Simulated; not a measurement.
Input and command of a plane-wave DFT calculation:

```yaml
crystal:
  lattice:
    - [4.0698281544, 0.0, 0.0]
    - [0.0, 4.0698281544, 0.0]
    - [0.0, 0.0, 6.2136812189]
  atoms:
    - { symbol: Au, position: [0.0, 0.0, 0.0] }
    - { symbol: Au, position: [0.5, 0.5, 0.0] }
    - { symbol: Au, position: [0.0, 0.5, 0.2640430581] }
    - { symbol: Au, position: [0.5, 0.0, 0.7359569419] }
    - { symbol: Bi, position: [0.0, 0.5, 0.6975427657] }
    - { symbol: Bi, position: [0.5, 0.0, 0.3024572343] }
basis:
  ecutwfc: 420
kpoints:
  mp_grid: { grid: [4, 4, 4] }
hamiltonian:
  xc: pbesol
scf:
  occupations: { method: gaussian, width: 0.1 }
output:
  forces: true
  stress: true
  eigenvalues: true
```

```bash
dft run input.yaml --threads 1 --pin off --max-ram 2560MiB --backend cpu --events-out ev --progress --plain --runs-dir out
```

Processor: Arm Neoverse V2, 1 thread, on a host shared with other jobs.

Task: Estimate time, memory and problem size.

Result: About 6.3 s on 1 thread of Arm Neoverse V2, on a shared host, peak memory 0.4 GiB. It solves 64 bands at 18 k points (the mesh reduced by symmetry) with about 2013 plane waves, in 7 SCF iterations.
